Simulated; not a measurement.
# KYO₂: what symmetry allows forces and stress to be

```xyz
4
Lattice="1.8423 1.0637 6.0456 -1.8423 1.0637 6.0456 0.0000 -2.1274 6.0456" Properties=species:S:1:pos:R:3 pbc="T T T"
K     0.0000    0.0000    0.0073
Y     0.0000    0.0000    9.0603
O     0.0000    0.0000    4.1080
O     0.0000    0.0000   14.0294
```

Level of theory: DFT PBE, scalar-relativistic, plane waves, PAW.

Plane waves to 420 eV, a k mesh through Γ of 9×9×9 on the computed 4-atom cell and Gaussian smearing (0.02 eV); no spin polarisation.

This distorted cell has space group R3m, with 6 operations.

Problem. Without a calculation: in which directions can each atom feel a force?

Solution. A force must be left unchanged by every operation that keeps its atom in place, so it lies in the space that those operations leave fixed. Atoms that the group maps onto each other feel forces of one size.
| atom | site symmetry | operations at the site | equivalent to atom | allowed force (Cartesian) |
| --- | --- | --- | --- | --- |
| K1 | 3m | 6 | 1 | along (0.00, 0.00, 1.00) |
| Y2 | 3m | 6 | 2 | along (0.00, 0.00, 1.00) |
| O3 | 3m | 6 | 3 | along (0.00, 0.00, 1.00) |
| O4 | 3m | 6 | 4 | along (0.00, 0.00, 1.00) |

That leaves 4 independent force components of 12, tied by 1 condition that the forces sum to zero, so 3 remain. A relaxation in this cell that keeps the symmetry moves the atoms in these directions alone.

Problem. And the stress tensor?

Solution. It must be invariant under the point group, which leaves 2 independent components: yz, xz, xy vanish; xx = yy.

Problem. Do the computed values obey this?

Solution. Yes. Forces (eV/Å):
```
K1   0.000  0.000 -0.065
Y2   0.000  0.000  0.140
O3   0.000  0.000 -0.008
O4   0.000  0.000 -0.067
```

Stress (GPa, compression positive, xx yy zz yz xz xy): -10.85 -10.85 0.72 0.00 0.00 0.00. The program imposes the same operations on density, forces and stress, so this confirms the analysis and is no independent test of the calculation.

The PBE single point behind this (4 atoms in its input) took 25 s (wall time) on one thread (processor not recorded). Command: `dft run input.yaml --threads 1 --pin off --max-ram 1331MiB --backend cpu --events-out ev --progress --plain --runs-dir out`. The program was a development build.
